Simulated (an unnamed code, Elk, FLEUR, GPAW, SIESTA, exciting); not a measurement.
**CdSe: programs and potentials compared**

```
Cd Se
1.0
     0.00000    3.07027    3.07027
     3.07027    0.00000    3.07027
     3.07027    3.07027    0.00000
Cd Se
1 1
Direct
  0.00000 0.00000 0.00000
  0.25000 0.25000 0.25000
```

The cell is a database's computed one, not the measured one.

Alike in all runs: task band structure; functional PBE; k mesh 8 × 8 × 8; occupations fermi-dirac, width 0.05 eV; no spin polarisation; no spin-orbit coupling. Pressure is positive in compression and, in plane waves, holds the error of the finite cutoff, which the unnamed code's Pulay term estimates and takes out. Gaps are the smaller of the mesh's and the band path's.

```tsv
program and potentials	plane-wave cutoff (eV)	notes	band gap (eV)	pressure (GPa)
FLEUR, all-electron, FLAPW	-	-	0.55	-
Elk, all-electron APW+lo	-	-	0.55	-
unnamed code, unnamed-code PAW (files of its older set among them)	620	18 valence electrons an atom on average	0.55	1.31
exciting, all-electron LAPW+lo, shipped species files, valence relativity iora*	-	-	0.55	-
SIESTA, files PseudoDojo sr-pbe-0.4.1-standard, SZP (energy shift 0.005 Ry)	-	atomic basis; 18 valence electrons an atom on average	1.07	2.39
unnamed code, all-electron LAPW, scalar-relativistic	-	-	0.55	1.30
GPAW, GPAW PAW data sets (gpaw-data 1.2.1)	600	9 valence electrons an atom on average	?	?
unnamed code, SPMS NC	816	18 valence electrons an atom on average; Pulay term of +0.10 GPa included	0.54	1.32
```

Problem. Estimate from the other rows what the run with GPAW, GPAW PAW data sets (gpaw-data 1.2.1) gave.

Solution. Band gap 0.54 eV; pressure 1.07 GPa. The other rows, which needn't bracket it: band gap 0.54 to 1.07; pressure 1.30 to 2.39.

Wall times with 2 atoms in the input: PBE band structure in the unnamed code (3 runs), 12 to 21 s each on 1 to 2 threads. They ran on various AMD EPYC and Arm Neoverse processors. Each time covers all that its run computed. The hosts were shared, so the times are rough. The unnamed code was a development build.
